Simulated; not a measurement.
**Molecular dynamics of NiP$_{2}$**

Input:

```yaml
accuracy: low
crystal:
  lattice:
    - [-6.571495, 0.0, 0.0]
    - [0.0, -5.796253, 0.0]
    - [-2.867811, 0.0, 5.056739]
  atoms:
    - { symbol: Ni, position: [0.25, 0.75, 0.0] }
    - { symbol: Ni, position: [0.25, 0.25, 0.5] }
    - { symbol: P, position: [0.8012, 0.6151, 0.8363] }
    - { symbol: P, position: [0.1988, 0.6151, 0.6637] }
    - { symbol: P, position: [0.1988, 0.3849, 0.1637] }
    - { symbol: P, position: [0.8012, 0.3849, 0.3363] }
    - { symbol: Ni, position: [0.75, 0.25, 0.0] }
    - { symbol: Ni, position: [0.75, 0.75, 0.5] }
    - { symbol: P, position: [0.3012, 0.1151, 0.8363] }
    - { symbol: P, position: [0.6988, 0.1151, 0.6637] }
    - { symbol: P, position: [0.6988, 0.8849, 0.1637] }
    - { symbol: P, position: [0.3012, 0.8849, 0.3363] }
basis:
  ecutwfc: 420.0
kpoints:
  mp_grid: { grid: [3, 3, 3] }
hamiltonian:
  xc: pbesol
scf:
  occupations: { method: fermi_dirac, width: 0.36 }
  lower_state_search: "off"
md:
  timestep: 1.5
  n_steps: 80
  ensemble: nvt_langevin
  temperature: 4200.0
  initial_velocities: maxwell_boltzmann
  seed: 941562
  friction: 0.02
```

Run as:

```bash
$ dft run input.yaml --threads 2 --pin off --max-ram 5120MiB --backend cpu --events-out ev --progress --plain --runs-dir out
```

It starts from an unrelaxed structure (largest force component 0.14 eV/Å).

Output, in part (step lines):

```
md step     0: t =     0.00 fs  T =  3850.0 K  F+E_penalty+E_count = -29145.05822636 eV  E_kin = 5.971812 eV  (9 SCF iters)
md step     1: t =     1.50 fs  T =  3784.3 K  F+E_penalty+E_count = -29145.04473030 eV  E_kin = 5.869945 eV  (8 SCF iters)
md step     2: t =     3.00 fs  T =  3896.6 K  F+E_penalty+E_count = -29144.98040877 eV  E_kin = 6.044045 eV  (9 SCF iters)
md step     3: t =     4.50 fs  T =  3890.1 K  F+E_penalty+E_count = -29144.86483920 eV  E_kin = 6.033944 eV  (9 SCF iters)
md step     4: t =     6.00 fs  T =  3633.3 K  F+E_penalty+E_count = -29144.70265357 eV  E_kin = 5.635701 eV  (9 SCF iters)
md step     5: t =     7.50 fs  T =  3198.7 K  F+E_penalty+E_count = -29144.50242401 eV  E_kin = 4.961569 eV  (7 SCF iters)
md step     6: t =     9.00 fs  T =  2866.8 K  F+E_penalty+E_count = -29144.28847999 eV  E_kin = 4.446687 eV  (7 SCF iters)
md step     7: t =    10.50 fs  T =  2946.1 K  F+E_penalty+E_count = -29144.06410880 eV  E_kin = 4.569743 eV  (7 SCF iters)
md step     8: t =    12.00 fs  T =  3102.8 K  F+E_penalty+E_count = -29143.81033351 eV  E_kin = 4.812766 eV  (7 SCF iters)
md step     9: t =    13.50 fs  T =  2785.7 K  F+E_penalty+E_count = -29143.55023611 eV  E_kin = 4.320950 eV  (7 SCF iters)
md step    10: t =    15.00 fs  T =  3146.8 K  F+E_penalty+E_count = -29143.28656336 eV  E_kin = 4.881121 eV  (8 SCF iters)
md step    11: t =    16.50 fs  T =  3137.9 K  F+E_penalty+E_count = -29143.02966395 eV  E_kin = 4.867280 eV  (7 SCF iters)
md step    12: t =    18.00 fs  T =  2703.2 K  F+E_penalty+E_count = -29142.81656548 eV  E_kin = 4.192917 eV  (6 SCF iters)
md step    13: t =    19.50 fs  T =  2464.4 K  F+E_penalty+E_count = -29142.66197142 eV  E_kin = 3.822583 eV  (7 SCF iters)
md step    14: t =    21.00 fs  T =  2635.2 K  F+E_penalty+E_count = -29142.52417857 eV  E_kin = 4.087527 eV  (7 SCF iters)
md step    15: t =    22.50 fs  T =  2517.7 K  F+E_penalty+E_count = -29142.35558750 eV  E_kin = 3.905300 eV  (7 SCF iters)
md step    16: t =    24.00 fs  T =  2293.9 K  F+E_penalty+E_count = -29142.18060757 eV  E_kin = 3.558185 eV  (6 SCF iters)
md step    17: t =    25.50 fs  T =  2589.0 K  F+E_penalty+E_count = -29142.02036105 eV  E_kin = 4.015901 eV  (7 SCF iters)
md step    18: t =    27.00 fs  T =  2374.0 K  F+E_penalty+E_count = -29141.89374410 eV  E_kin = 3.682342 eV  (7 SCF iters)
md step    19: t =    28.50 fs  T =  2363.4 K  F+E_penalty+E_count = -29141.81447728 eV  E_kin = 3.665930 eV  (7 SCF iters)
md step    20: t =    30.00 fs  T =  2043.3 K  F+E_penalty+E_count = -29141.75997597 eV  E_kin = 3.169463 eV  (8 SCF iters)
md step    21: t =    31.50 fs  T =  1845.8 K  F+E_penalty+E_count = -29141.70159574 eV  E_kin = 2.863080 eV  (7 SCF iters)
md step    22: t =    33.00 fs  T =  1976.4 K  F+E_penalty+E_count = -29141.62565956 eV  E_kin = 3.065709 eV  (7 SCF iters)
md step    23: t =    34.50 fs  T =  2042.4 K  F+E_penalty+E_count = -29141.54643711 eV  E_kin = 3.167995 eV  (7 SCF iters)
md step    24: t =    36.00 fs  T =  2329.7 K  F+E_penalty+E_count = -29141.45331146 eV  E_kin = 3.613698 eV  (7 SCF iters)
md step    25: t =    37.50 fs  T =  1897.8 K  F+E_penalty+E_count = -29141.34146876 eV  E_kin = 2.943665 eV  (7 SCF iters)
md step    26: t =    39.00 fs  T =  2038.9 K  F+E_penalty+E_count = -29141.22396038 eV  E_kin = 3.162651 eV  (7 SCF iters)
md step    27: t =    40.50 fs  T =  2009.6 K  F+E_penalty+E_count = -29141.09402139 eV  E_kin = 3.117148 eV  (7 SCF iters)
md step    28: t =    42.00 fs  T =  1966.3 K  F+E_penalty+E_count = -29140.97032284 eV  E_kin = 3.049903 eV  (7 SCF iters)
md step    29: t =    43.50 fs  T =  1805.7 K  F+E_penalty+E_count = -29140.83999662 eV  E_kin = 2.800934 eV  (7 SCF iters)
md step    30: t =    45.00 fs  T =  1776.7 K  F+E_penalty+E_count = -29140.68711696 eV  E_kin = 2.755939 eV  (8 SCF iters)
md step    31: t =    46.50 fs  T =  1585.5 K  F+E_penalty+E_count = -29140.52772139 eV  E_kin = 2.459324 eV  (7 SCF iters)
md step    32: t =    48.00 fs  T =  1660.1 K  F+E_penalty+E_count = -29140.37455607 eV  E_kin = 2.575041 eV  (6 SCF iters)
md step    33: t =    49.50 fs  T =  1828.4 K  F+E_penalty+E_count = -29140.24613486 eV  E_kin = 2.836070 eV  (7 SCF iters)
md step    34: t =    51.00 fs  T =  2002.6 K  F+E_penalty+E_count = -29140.16486010 eV  E_kin = 3.106331 eV  (7 SCF iters)
md step    35: t =    52.50 fs  T =  1830.0 K  F+E_penalty+E_count = -29140.13652795 eV  E_kin = 2.838592 eV  (7 SCF iters)
md step    36: t =    54.00 fs  T =  2503.6 K  F+E_penalty+E_count = -29140.13523969 eV  E_kin = 3.883413 eV  (7 SCF iters)
md step    37: t =    55.50 fs  T =  2724.5 K  F+E_penalty+E_count = -29140.12857760 eV  E_kin = 4.226067 eV  (6 SCF iters)
md step    38: t =    57.00 fs  T =  2909.6 K  F+E_penalty+E_count = -29140.13805353 eV  E_kin = 4.513207 eV  (7 SCF iters)
md step    39: t =    58.50 fs  T =  2838.5 K  F+E_penalty+E_count = -29140.17883774 eV  E_kin = 4.402896 eV  (7 SCF iters)
md step    40: t =    60.00 fs  T =  3101.7 K  F+E_penalty+E_count = -29140.23205611 eV  E_kin = 4.811046 eV  (8 SCF iters)
md step    41: t =    61.50 fs  T =  3258.2 K  F+E_penalty+E_count = -29140.28794694 eV  E_kin = 5.053886 eV  (7 SCF iters)
md step    42: t =    63.00 fs  T =  3171.8 K  F+E_penalty+E_count = -29140.34595719 eV  E_kin = 4.919914 eV  (7 SCF iters)
md step    43: t =    64.50 fs  T =  3152.3 K  F+E_penalty+E_count = -29140.39063076 eV  E_kin = 4.889521 eV  (6 SCF iters)
md step    44: t =    66.00 fs  T =  2647.1 K  F+E_penalty+E_count = -29140.41777535 eV  E_kin = 4.105914 eV  (7 SCF iters)
md step    45: t =    67.50 fs  T =  2974.2 K  F+E_penalty+E_count = -29140.43599925 eV  E_kin = 4.613392 eV  (7 SCF iters)
md step    46: t =    69.00 fs  T =  2695.4 K  F+E_penalty+E_count = -29140.44016888 eV  E_kin = 4.180848 eV  (7 SCF iters)
md step    47: t =    70.50 fs  T =  2199.1 K  F+E_penalty+E_count = -29140.44584622 eV  E_kin = 3.411013 eV  (7 SCF iters)
md step    48: t =    72.00 fs  T =  2658.2 K  F+E_penalty+E_count = -29140.46280409 eV  E_kin = 4.123241 eV  (7 SCF iters)
md step    49: t =    73.50 fs  T =  2674.5 K  F+E_penalty+E_count = -29140.44468745 eV  E_kin = 4.148478 eV  (7 SCF iters)
md step    50: t =    75.00 fs  T =  2243.4 K  F+E_penalty+E_count = -29140.37776015 eV  E_kin = 3.479730 eV  (9 SCF iters)
md step    51: t =    76.50 fs  T =  2389.7 K  F+E_penalty+E_count = -29140.29685650 eV  E_kin = 3.706665 eV  (7 SCF iters)
md step    52: t =    78.00 fs  T =  2453.0 K  F+E_penalty+E_count = -29140.20368590 eV  E_kin = 3.804920 eV  (6 SCF iters)
md step    53: t =    79.50 fs  T =  2320.0 K  F+E_penalty+E_count = -29140.07678893 eV  E_kin = 3.598593 eV  (6 SCF iters)
md step    54: t =    81.00 fs  T =  2497.1 K  F+E_penalty+E_count = -29139.89285035 eV  E_kin = 3.873282 eV  (6 SCF iters)
md step    55: t =    82.50 fs  T =  2641.3 K  F+E_penalty+E_count = -29139.66790757 eV  E_kin = 4.096936 eV  (7 SCF iters)
md step    56: t =    84.00 fs  T =  2575.5 K  F+E_penalty+E_count = -29139.44048218 eV  E_kin = 3.994918 eV  (7 SCF iters)
md step    57: t =    85.50 fs  T =  2379.5 K  F+E_penalty+E_count = -29139.23977467 eV  E_kin = 3.690877 eV  (7 SCF iters)
md step    58: t =    87.00 fs  T =  2215.2 K  F+E_penalty+E_count = -29139.07722263 eV  E_kin = 3.436030 eV  (6 SCF iters)
md step    59: t =    88.50 fs  T =  2419.7 K  F+E_penalty+E_count = -29138.94290634 eV  E_kin = 3.753311 eV  (7 SCF iters)
md step    60: t =    90.00 fs  T =  2541.4 K  F+E_penalty+E_count = -29138.85971044 eV  E_kin = 3.941976 eV  (8 SCF iters)
md step    61: t =    91.50 fs  T =  2498.4 K  F+E_penalty+E_count = -29138.84878101 eV  E_kin = 3.875262 eV  (7 SCF iters)
md step    62: t =    93.00 fs  T =  2903.7 K  F+E_penalty+E_count = -29138.88127419 eV  E_kin = 4.503998 eV  (7 SCF iters)
md step    63: t =    94.50 fs  T =  3315.7 K  F+E_penalty+E_count = -29138.93354313 eV  E_kin = 5.143112 eV  (7 SCF iters)
md step    64: t =    96.00 fs  T =  2967.7 K  F+E_penalty+E_count = -29138.97845635 eV  E_kin = 4.603184 eV  (8 SCF iters)
md step    65: t =    97.50 fs  T =  3139.1 K  F+E_penalty+E_count = -29139.00647862 eV  E_kin = 4.869051 eV  (7 SCF iters)
md step    66: t =    99.00 fs  T =  2937.8 K  F+E_penalty+E_count = -29139.01895918 eV  E_kin = 4.556865 eV  (7 SCF iters)
md step    67: t =   100.50 fs  T =  2892.2 K  F+E_penalty+E_count = -29139.02339072 eV  E_kin = 4.486105 eV  (7 SCF iters)
md step    68: t =   102.00 fs  T =  2802.6 K  F+E_penalty+E_count = -29139.00036971 eV  E_kin = 4.347128 eV  (6 SCF iters)
md step    69: t =   103.50 fs  T =  2948.0 K  F+E_penalty+E_count = -29138.93402505 eV  E_kin = 4.572638 eV  (7 SCF iters)
md step    70: t =   105.00 fs  T =  3048.6 K  F+E_penalty+E_count = -29138.82841426 eV  E_kin = 4.728785 eV  (9 SCF iters)
md step    71: t =   106.50 fs  T =  3066.5 K  F+E_penalty+E_count = -29138.68766204 eV  E_kin = 4.756571 eV  (7 SCF iters)
md step    72: t =   108.00 fs  T =  2617.6 K  F+E_penalty+E_count = -29138.58237800 eV  E_kin = 4.060185 eV  (7 SCF iters)
md step    73: t =   109.50 fs  T =  2386.6 K  F+E_penalty+E_count = -29138.52797847 eV  E_kin = 3.701965 eV  (7 SCF iters)
md step    74: t =   111.00 fs  T =  2585.3 K  F+E_penalty+E_count = -29138.52463845 eV  E_kin = 4.010056 eV  (7 SCF iters)
md step    75: t =   112.50 fs  T =  2657.1 K  F+E_penalty+E_count = -29138.55203406 eV  E_kin = 4.121553 eV  (7 SCF iters)
md step    76: t =   114.00 fs  T =  2689.1 K  F+E_penalty+E_count = -29138.59453962 eV  E_kin = 4.171063 eV  (7 SCF iters)
md step    77: t =   115.50 fs  T =  2641.2 K  F+E_penalty+E_count = -29138.67952015 eV  E_kin = 4.096888 eV  (7 SCF iters)
md step    78: t =   117.00 fs  T =  2682.1 K  F+E_penalty+E_count = -29138.79390812 eV  E_kin = 4.160188 eV  (7 SCF iters)
md step    79: t =   118.50 fs  T =  2810.2 K  F+E_penalty+E_count = -29138.96051465 eV  E_kin = 4.358984 eV  (7 SCF iters)
md step    80: t =   120.00 fs  T =  3188.5 K  F+E_penalty+E_count = -29139.21062391 eV  E_kin = 4.945750 eV  (9 SCF iters)
```

The run went to its last step. The mean temperature of the second half is 35 % below the set value. A run of 0.12 ps of so small a system gives no equilibrium averages. Spin polarisation was left off. Limits of this set-up: coarse k mesh, magnetic elements without spin, low accuracy level.

Mean squared displacements from the first frame to the last, about the centre of mass: Ni 0.43 Å², P 0.39 Å².

Last frame:

```xyz
12
Lattice="-6.5715 0.0000 0.0000 0.0000 -5.7963 0.0000 -2.8678 0.0000 5.0567" Properties=species:S:1:pos:R:3
Ni -1.370 -4.363 -0.766
Ni -2.255 -1.968 2.870
P -8.259 -3.271 4.436
P -3.297 -4.002 2.650
P -1.585 -2.584 0.756
P -6.233 -2.402 1.504
Ni -4.950 -1.044 -0.183
Ni -6.058 -4.097 2.814
P -3.822 -0.807 4.284
P -6.896 -0.455 3.240
P -4.503 -5.074 0.570
P -1.948 -5.343 1.272
```

Time of the run: 11 min on 2 threads of Arm Neoverse V2 (shared host), peak memory 0.82 GiB.
